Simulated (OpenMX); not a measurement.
# Hf (P6_3/mmc) in OpenMX: a series of runs

The runs below take Hf through band structure, single point, equation of state, with LDA.

Program: OpenMX 3.8.5. These are calculated values, not measurements. Logs are shortened: lines on timing, memory, paths and dates and some standing lists are left out, and cuts for length are marked.

**1. Starting point**

The structure is hexagonal, space group P6_3/mmc (No. 194). Conventional cell: a = 3.197 Å, b = 3.197 Å, c = 5.058 Å, α = 90.00°, β = 90.00°, γ = 120.00°. Around Hf (site symmetry -6m2) lie 12 Hf at 3.13 to 3.20 Å.

**2. Band structure, LDA**

Input file Hf.dat:

```
System.CurrrentDirectory             ./
System.Name                          Hf
DATA.PATH                            ./DFT_DATA13
level.of.stdout                      1
level.of.fileout                     0
Species.Number                       1
<Definition.of.Atomic.Species
  Hf  Hf7.0-s3p2d2f1         Hf_CA13
Definition.of.Atomic.Species>

Atoms.Number                         2
Atoms.SpeciesAndCoordinates.Unit     FRAC
<Atoms.SpeciesAndCoordinates
    1  Hf    0.6666666667    0.3333333333    0.7500000000   6.000  6.000
    2  Hf    0.3333333333    0.6666666667    0.2500000000   6.000  6.000
Atoms.SpeciesAndCoordinates>

Atoms.UnitVectors.Unit               Ang
<Atoms.UnitVectors
     3.1967000000    0.0000000000    0.0000000000
    -1.5983500000    2.7684234083    0.0000000000
     0.0000000000    0.0000000000    5.0578000000
Atoms.UnitVectors>

scf.XcType                           LDA
scf.SpinPolarization                 off
scf.ElectronicTemperature            580.226
scf.energycutoff                     400.0
scf.maxIter                          100
scf.EigenvalueSolver                 band
scf.Kgrid                            11 11 5
scf.Mixing.Type                      rmm-diisk
scf.Init.Mixing.Weight               0.05
scf.Min.Mixing.Weight                0.001
scf.Max.Mixing.Weight                0.3
scf.Mixing.History                   25
scf.Mixing.StartPulay                8
scf.criterion                        1.0e-8
scf.stress.tensor                    on
MD.Type                              nomd
Band.dispersion                      on
Band.Nkpath                          9
<Band.kpath
   17   0.000000  0.000000  0.000000    0.500000  0.000000  0.000000  G M
   10   0.500000  0.000000  0.000000    0.333333  0.333333  0.000000  M K
   19   0.333333  0.333333  0.000000    0.000000  0.000000  0.000000  K G
    9   0.000000  0.000000  0.000000    0.000000  0.000000  0.500000  G A
   17   0.000000  0.000000  0.500000    0.500000  0.000000  0.500000  A L
   10   0.500000  0.000000  0.500000    0.333333  0.333333  0.500000  L H
   19   0.333333  0.333333  0.500000    0.000000  0.000000  0.500000  H A
    9   0.500000  0.000000  0.500000    0.500000  0.000000  0.000000  L M
    9   0.333333  0.333333  0.000000    0.333333  0.333333  0.500000  K H
Band.kpath>
```

Potentials or basis: OpenMX 2013 LDA set, Hf7.0-s3p2d2f1, grid cutoff 400 Ry.

Started as:

```console
$ openmx Hf.dat -nt 1 > Hf.std
```

Hf.out:

```text
Required cutoff energy (Ryd) for 3D-grids = 400.0000
      Used cutoff energy (Ryd) for 3D-grids = 369.2640, 369.2640, 388.9388
  Num. of grids of a-, b-, and c-axes = 32, 32, 60

  Num.Grid1.    32
  Num.Grid2.    32
  Num.Grid3.    60

  Cell_Volume =    302.059537580247 (Bohr^3)
  GridVol     =      0.004916333619 (Bohr^3)
  Cell vectors (bohr) of the grid cell (gtv)
    gtv_a =  0.188777720865,  0.000000000000,  0.000000000000
    gtv_b = -0.094388860433,  0.163486301939,  0.000000000000
    gtv_c =  0.000000000000,  0.000000000000,  0.159297601751
    |gtv_a| =  0.188777720865
    |gtv_b| =  0.188777720866
    |gtv_c| =  0.159297601751

***********************************************************

***********************************************************
                  SCF history at MD= 1
***********************************************************

   SCF=   1  NormRD=  1.000000000000  Uele= -27.344170328956
   SCF=   2  NormRD=  0.555510394949  Uele= -27.378338466695
   SCF=   3  NormRD=  0.512531836222  Uele= -27.416821440162
   SCF=   4  NormRD=  0.348638486651  Uele= -27.562598133705
   SCF=   5  NormRD=  0.238530629811  Uele= -27.656072277317
   SCF=   6  NormRD=  0.164182995845  Uele= -27.715973458864
   SCF=   7  NormRD=  0.113677489663  Uele= -27.754363054908
   SCF=   8  NormRD=  0.079144623847  Uele= -27.778979624173
   SCF=   9  NormRD=  0.004217367675  Uele= -27.824923834728
   SCF=  10  NormRD=  0.000187590989  Uele= -27.823509276542
   SCF=  11  NormRD=  0.000020352524  Uele= -27.823527507836
   SCF=  12  NormRD=  0.000003820886  Uele= -27.823522742151
   SCF=  13  NormRD=  0.000000104265  Uele= -27.823523040039
   SCF=  14  NormRD=  0.000000006431  Uele= -27.823523098199
   SCF=  15  NormRD=  0.000000014126  Uele= -27.823523099267

***********************************************************
        Total energy (Hartree) at MD = 1
***********************************************************

  Uele.        -27.823523099267

  Ukin.         29.789433134796
  UH0.       -1098.013628471259
  UH1.           0.009213928454
  Una.         -35.791652137578
  Unl.          -3.527880099740
  Uxc0.        -11.547920157164
  Uxc1.        -11.547920157164
  Ucore.      1023.032604039527
  Uhub.          0.000000000000
  Ucs.           0.000000000000
  Uzs.           0.000000000000
  Uzo.           0.000000000000
  Uef.           0.000000000000
  UvdW           0.000000000000
  Utot.       -107.597749920128

  Note:
[... 19 lines left out ...]
  (see also PRB 72, 045121(2005) for the energy contributions)

  Chemical potential (Hartree)      -0.194720399234

***********************************************************
           Eigenvalues (Hartree) of SCF KS-eq.
***********************************************************

   Chemical Potential (Hatree) =  -0.19472039923386
   Number of States            =  23.99999999999993
   Eigenvalues
              Up-spin           Down-spin

   kloop=0
   k1=  -0.45454 k2=  -0.45455 k3=  -0.40000

    1   -2.47281256797377  -2.47281256797377
    2   -2.47258361978538  -2.47258361978538
    3   -1.32716842647555  -1.32716842647555
    4   -1.32522366922693  -1.32522366922693
    5   -1.30973812083534  -1.30973812083534
    6   -1.30684863008839  -1.30684863008839
[... 12 lines left out ...]
   19    0.04315747898712   0.04315747898712
   20    0.05944390540666   0.05944390540666
   [... 32 higher levels ...]

   kloop=1
   k1=  -0.45454 k2=  -0.45455 k3=  -0.20000

    1   -2.47298774277157  -2.47298774277157
    2   -2.47238872268499  -2.47238872268499
    3   -1.32601182900070  -1.32601182900070
    4   -1.32108002240328  -1.32108002240328
    5   -1.31359904273294  -1.31359904273294
    6   -1.30908102942234  -1.30908102942234
[... 12 lines left out ...]
   19    0.05019510986000   0.05019510986000
   20    0.07009956323616   0.07009956323616
   [... 32 higher levels ...]

   [... 300 further k-points ...]

   kloop=302
   k1=   0.00000 k2=  -0.00000 k3=   0.00000

    1   -2.47544652976626  -2.47544652976626
[... 39 lines left out ...]
  dxz         0    0.225129038  0.225129038   0.450258076   0.000000000
  dyz         0    0.225130282  0.225130282   0.450260564   0.000000000
   sum over m      1.256934909  1.256934909   2.513869818   0.000000000
  d3z^2-r^2   1   -0.008312053 -0.008312053  -0.016624107   0.000000000
  dx^2-y^2    1   -0.009160140 -0.009160140  -0.018320281   0.000000000
  dxy         1   -0.009160079 -0.009160079  -0.018320159   0.000000000
  dxz         1   -0.009647396 -0.009647396  -0.019294791   0.000000000
  dyz         1   -0.009647482 -0.009647482  -0.019294964   0.000000000
   sum over m     -0.045927150 -0.045927150  -0.091854301   0.000000000
   sum over m+mul  1.211007758  1.211007758   2.422015517   0.000000000
  f5z^2-3r^2  0    0.020940939  0.020940939   0.041881878   0.000000000
  f5xz^2-xr^2 0    0.006190555  0.006190555   0.012381109   0.000000000
  f5yz^2-yr^2 0    0.006190591  0.006190591   0.012381182   0.000000000
  fzx^2-zy^2  0    0.010477501  0.010477501   0.020955002   0.000000000
  fxyz        0    0.010477479  0.010477479   0.020954957   0.000000000
  fx^3-3*xy^2 0    0.004643922  0.004643922   0.009287844   0.000000000
  f3yx^2-y^3  0    0.019669772  0.019669772   0.039339543   0.000000000
   sum over m      0.078590758  0.078590758   0.157181515   0.000000000
   sum over m+mul  0.078590758  0.078590758   0.157181515   0.000000000

    2   Hf          Up spin      Down spin     Sum           Diff
            multiple
  s           0    0.998946216  0.998946216   1.997892432   0.000000000
   sum over m      0.998946216  0.998946216   1.997892432   0.000000000
  s           1    0.392932762  0.392932762   0.785865524   0.000000000
   sum over m      0.392932762  0.392932762   0.785865524   0.000000000
  s           2    0.008470313  0.008470313   0.016940625   0.000000000
   sum over m      0.008470313  0.008470313   0.016940625   0.000000000
   sum over m+mul  1.400349291  1.400349291   2.800698581   0.000000000
  px          0    0.995324323  0.995324323   1.990648647   0.000000000
  py          0    0.995324357  0.995324357   1.990648714   0.000000000
  pz          0    0.994911163  0.994911163   1.989822327   0.000000000
   sum over m      2.985559844  2.985559844   5.971119688   0.000000000
  px          1    0.112379816  0.112379816   0.224759631   0.000000000
  py          1    0.112380379  0.112380379   0.224760757   0.000000000
  pz          1    0.099732155  0.099732155   0.199464310   0.000000000
   sum over m      0.324492349  0.324492349   0.648984699   0.000000000
   sum over m+mul  3.310052193  3.310052193   6.620104386   0.000000000
  d3z^2-r^2   0    0.275362097  0.275362097   0.550724195   0.000000000
  dx^2-y^2    0    0.265657506  0.265657506   0.531315013   0.000000000
  dxy         0    0.265655986  0.265655986   0.531311972   0.000000000
  dxz         0    0.225129038  0.225129038   0.450258076   0.000000000
  dyz         0    0.225130282  0.225130282   0.450260564   0.000000000
   sum over m      1.256934909  1.256934909   2.513869819   0.000000000
  d3z^2-r^2   1   -0.008312053 -0.008312053  -0.016624107   0.000000000
  dx^2-y^2    1   -0.009160140 -0.009160140  -0.018320281   0.000000000
  dxy         1   -0.009160079 -0.009160079  -0.018320159   0.000000000
  dxz         1   -0.009647396 -0.009647396  -0.019294791   0.000000000
  dyz         1   -0.009647482 -0.009647482  -0.019294964   0.000000000
   sum over m     -0.045927150 -0.045927150  -0.091854301   0.000000000
   sum over m+mul  1.211007759  1.211007759   2.422015518   0.000000000
  f5z^2-3r^2  0    0.020940939  0.020940939   0.041881878   0.000000000
  f5xz^2-xr^2 0    0.006190555  0.006190555   0.012381109   0.000000000
  f5yz^2-yr^2 0    0.006190591  0.006190591   0.012381182   0.000000000
  fzx^2-zy^2  0    0.010477501  0.010477501   0.020955002   0.000000000
  fxyz        0    0.010477479  0.010477479   0.020954957   0.000000000
  fx^3-3*xy^2 0    0.004643922  0.004643922   0.009287844   0.000000000
  f3yx^2-y^3  0    0.019669772  0.019669772   0.039339543   0.000000000
   sum over m      0.078590758  0.078590758   0.157181515   0.000000000
   sum over m+mul  0.078590758  0.078590758   0.157181515   0.000000000

***********************************************************
       xyz-coordinates (Ang) and forces (Hartree/Bohr)
***********************************************************

<coordinates.forces
  2
    1    Hf     1.59835   0.92281   3.79335   0.000000004155  0.000214022626  0.000000000260
    2    Hf    -0.00000   1.84562   1.26445  -0.000000004155 -0.000214022626 -0.000000000260
coordinates.forces>

***********************************************************
       Fractional coordinates of the final structure
***********************************************************

     1     Hf     0.66666666670000   0.33333333330000   0.75000000000000
     2     Hf     0.33333333330000   0.66666666670000   0.25000000000000
```

Wall time 1.8 min (1 thread of Arm Neoverse V1, shared host); peak memory 0.7 GiB.

Results:

```
Free energy             : -2927.8977 eV
Pressure                : -8.2 GPa
Largest force           : 0.011 eV/Å
Band gap along the path : none (metal or under the smearing width)
```

Forces on the atoms (eV/Å):
```
Hf   0.000  0.011  0.000
Hf   0.000 -0.011  0.000
```

Levels at the corners of the path, in eV from the Fermi level:
```tsv
point	band 9	band 10	band 11	band 12	band 13	band 14	band 15	band 16
Γ	-7.32	-3.71	0.83	1.11	1.11	1.38	1.92	1.92
M	-3.34	-2.75	-2.22	-0.68	0.71	0.86	1.66	5.78
K	-2.15	-1.75	-1.75	-1.35	0.34	0.34	2.01	5.10
Γ	-7.32	-3.71	0.83	1.11	1.11	1.38	1.92	1.92
A	-5.33	-5.33	0.12	0.12	1.00	1.00	1.00	1.00
L	-3.40	-3.40	-1.01	-1.01	1.30	1.30	2.56	2.56
H	-1.81	-1.81	-1.41	-1.41	-0.13	-0.13	2.41	2.41
A|L	-5.33	-5.33	0.12	0.12	1.00	1.00	1.00	1.00
M|K	-3.34	-2.75	-2.22	-0.68	0.71	0.86	1.66	5.78
H	-1.81	-1.81	-1.41	-1.41	-0.13	-0.13	2.41	2.41
```

Caveat: spin-orbit coupling is left out, which moves the levels of the heavy elements; the basis of atomic orbitals isn't converged, which shifts pressures, moduli and gaps.

**3. Single point, LDA, 22.38 Å³/atom**

Hf.dat: that of step 2 with these lines changed.

```diff
@@ -38,16 +38,2 @@
 scf.criterion                        1.0e-8
-scf.stress.tensor                    on
 MD.Type                              nomd
-Band.dispersion                      on
-Band.Nkpath                          9
-<Band.kpath
-   17   0.000000  0.000000  0.000000    0.500000  0.000000  0.000000  G M
-   10   0.500000  0.000000  0.000000    0.333333  0.333333  0.000000  M K
-   19   0.333333  0.333333  0.000000    0.000000  0.000000  0.000000  K G
-    9   0.000000  0.000000  0.000000    0.000000  0.000000  0.500000  G A
-   17   0.000000  0.000000  0.500000    0.500000  0.000000  0.500000  A L
-   10   0.500000  0.000000  0.500000    0.333333  0.333333  0.500000  L H
-   19   0.333333  0.333333  0.500000    0.000000  0.000000  0.500000  H A
-    9   0.500000  0.000000  0.500000    0.500000  0.000000  0.000000  L M
-    9   0.333333  0.333333  0.000000    0.333333  0.333333  0.500000  K H
-Band.kpath>
```

Potentials or basis: OpenMX 2013 LDA set, Hf7.0-s3p2d2f1, fixed grid of 32 × 32 × 60 points.

Started as:

```console
$ openmx Hf.dat -nt 1 > Hf.std
```

Wall time 99 s (1 thread of Arm Neoverse V1, shared host); peak memory 0.69 GiB.

Results (log left out):

* Free energy: -2927.8977 eV
* Largest force: 0.011 eV/Å
* Band gap on the k mesh: none (metal or under the smearing width)

Caveat: the basis of atomic orbitals isn't converged, which shifts pressures, moduli and gaps.

**4. Single point, LDA, 21.93 Å³/atom (volume scaled by 0.98)**

Hf.dat: that of step 3 with these lines changed.

```diff
@@ -19,5 +19,5 @@
 <Atoms.UnitVectors
-     3.1967000000    0.0000000000    0.0000000000
-    -1.5983500000    2.7684234083    0.0000000000
-     0.0000000000    0.0000000000    5.0578000000
+     3.1752449911    0.0000000000    0.0000000000
+    -1.5876224956    2.7498428256    0.0000000000
+     0.0000000000    0.0000000000    5.0238540107
 Atoms.UnitVectors>
@@ -27,3 +27,2 @@
 scf.ElectronicTemperature            580.226
-scf.energycutoff                     400.0
 scf.maxIter                          100
@@ -39 +38,3 @@
 MD.Type                              nomd
+scf.Ngrid                            32 32 60
+scf.energycutoff                     400.0
```

Started as:

```console
$ openmx Hf.dat -nt 1 > Hf.std
```

Wall time 1.7 min (1 thread of Arm Neoverse V1, shared host); peak memory 0.7 GiB.

Results (log left out):

| Quantity | Value |
| --- | --- |
| Free energy | -2927.9381 eV |
| Largest force | 0.013 eV/Å |
| Band gap on the k mesh | none (metal or under the smearing width) |

Caveat: the basis of atomic orbitals isn't converged, which shifts pressures, moduli and gaps.

**5. Single point, LDA, 22.83 Å³/atom (volume scaled by 1.02)**

Hf.dat: that of step 4 with these lines changed.

```diff
@@ -19,5 +19,5 @@
 <Atoms.UnitVectors
-     3.1752449911    0.0000000000    0.0000000000
-    -1.5876224956    2.7498428256    0.0000000000
-     0.0000000000    0.0000000000    5.0238540107
+     3.2178708157    0.0000000000    0.0000000000
+    -1.6089354078    2.7867578725    0.0000000000
+     0.0000000000    0.0000000000    5.0912963404
 Atoms.UnitVectors>
```

Started as:

```console
$ openmx Hf.dat -nt 1 > Hf.std
```

It took 98 s on 1 thread of Arm Neoverse V1, shared host; peak memory 0.68 GiB.

Results (log left out):

| Property | Result |
| --- | --- |
| Free energy | -2927.8466 eV |
| Largest force | 0.010 eV/Å |
| Band gap on the k mesh | none (metal or under the smearing width) |

Caveat: the basis of atomic orbitals isn't converged, which shifts pressures, moduli and gaps.

**6. Single point, LDA, 21.49 Å³/atom (volume scaled by 0.96)**

Hf.dat: that of step 5 with these lines changed.

```diff
@@ -19,5 +19,5 @@
 <Atoms.UnitVectors
-     3.2178708157    0.0000000000    0.0000000000
-    -1.6089354078    2.7867578725    0.0000000000
-     0.0000000000    0.0000000000    5.0912963404
+     3.1534960552    0.0000000000    0.0000000000
+    -1.5767480276    2.7310076946    0.0000000000
+     0.0000000000    0.0000000000    4.9894429718
 Atoms.UnitVectors>
```

Potentials or basis: OpenMX 2013 LDA set, Hf7.0-s3p2d2f1, fixed grid of 32 × 32 × 60 points.

Started as:

```console
$ openmx Hf.dat -nt 1 > Hf.std
```

It took 1.8 min on 1 thread of Arm Neoverse V1, shared host; peak memory 0.73 GiB.

The run converged. Its results:

| Item | Value |
| --- | --- |
| Free energy | -2927.9670 eV |
| Largest force | 0.014 eV/Å |
| Band gap on the k mesh | none (metal or under the smearing width) |

Caveat: the basis of atomic orbitals isn't converged, which shifts pressures, moduli and gaps.

**7. Single point, LDA, 23.28 Å³/atom (volume scaled by 1.04)**

Hf.dat: that of step 6 with these lines changed.

```diff
@@ -19,5 +19,5 @@
 <Atoms.UnitVectors
-     3.1534960552    0.0000000000    0.0000000000
-    -1.5767480276    2.7310076946    0.0000000000
-     0.0000000000    0.0000000000    4.9894429718
+     3.2387666662    0.0000000000    0.0000000000
+    -1.6193833331    2.8048542099    0.0000000000
+     0.0000000000    0.0000000000    5.1243576326
 Atoms.UnitVectors>
```

Started as:

```console
$ openmx Hf.dat -nt 1 > Hf.std
```

Run time: 96 s. Hardware: 1 thread of Arm Neoverse V1, shared host; peak memory 0.68 GiB.

It converged, with:

```yaml
Free_energy: -2927.7859 eV
Largest_force: 0.008 eV/Å
Band_gap_on_the_k_mesh: none (metal or under the smearing width)
```

Caveat: the basis of atomic orbitals isn't converged, which shifts pressures, moduli and gaps.

**8. Single point, LDA, 21.04 Å³/atom (volume scaled by 0.94)**

Hf.dat: that of step 7 with these lines changed.

```diff
@@ -19,5 +19,5 @@
 <Atoms.UnitVectors
-     3.2387666662    0.0000000000    0.0000000000
-    -1.6193833331    2.8048542099    0.0000000000
-     0.0000000000    0.0000000000    5.1243576326
+     3.1314429137    0.0000000000    0.0000000000
+    -1.5657214569    2.7119091138    0.0000000000
+     0.0000000000    0.0000000000    4.9545506207
 Atoms.UnitVectors>
```

Started as:

```console
$ openmx Hf.dat -nt 1 > Hf.std
```

Run time: 1.9 min. Hardware: 1 thread of Arm Neoverse V1, shared host; peak memory 0.74 GiB.

It converged, with:

- Free energy: -2927.9832 eV
- Largest force: 0.016 eV/Å
- Band gap on the k mesh: none (metal or under the smearing width)

Caveat: the basis of atomic orbitals isn't converged, which shifts pressures, moduli and gaps.

**9. Single point, LDA, 23.72 Å³/atom (volume scaled by 1.06)**

Hf.dat: that of step 8 with these lines changed.

```diff
@@ -19,5 +19,5 @@
 <Atoms.UnitVectors
-     3.1314429137    0.0000000000    0.0000000000
-    -1.5657214569    2.7119091138    0.0000000000
-     0.0000000000    0.0000000000    4.9545506207
+     3.2593963094    0.0000000000    0.0000000000
+    -1.6296981547    2.8227200050    0.0000000000
+     0.0000000000    0.0000000000    5.1569977332
 Atoms.UnitVectors>
```

Potentials or basis: OpenMX 2013 LDA set, Hf7.0-s3p2d2f1, fixed grid of 32 × 32 × 60 points.

Started as:

```console
$ openmx Hf.dat -nt 1 > Hf.std
```

Run time: 95 s. Hardware: 1 thread of Arm Neoverse V1, shared host; peak memory 0.67 GiB.

Results (log left out):

| Property | Result |
| --- | --- |
| Free energy | -2927.7162 eV |
| Largest force | 0.007 eV/Å |
| Band gap on the k mesh | none (metal or under the smearing width) |

Caveat: the basis of atomic orbitals isn't converged, which shifts pressures, moduli and gaps.

**10. Equation of state, LDA**

This step only gathers the single runs of the series.

It converged, with:

```
Equilibrium volume                        : 20.74 Å³/atom (rough: see the caveat)
Bulk modulus at fixed shape and positions : 122 GPa (rough)
```

Energy against volume, from the lowest point:
```csv
volume (Å³/atom),energy (meV/atom)
21.037,0.00
21.485,8.11
21.933,22.55
22.380,42.74
22.828,68.33
23.276,98.66
23.723,133.49
```

Caveat: the minimum lies near or beyond the end of the volumes run; volumes in these bases differ from converged ones by about 1 %, for some elements by several; the cell was scaled at fixed shape and fractional positions, which overstates the stiffness of a crystal with free parameters, most of all of layers and chains; the basis of atomic orbitals isn't converged, which shifts pressures, moduli and gaps. The run has no spin-orbit coupling, so splittings on Hf are missing.
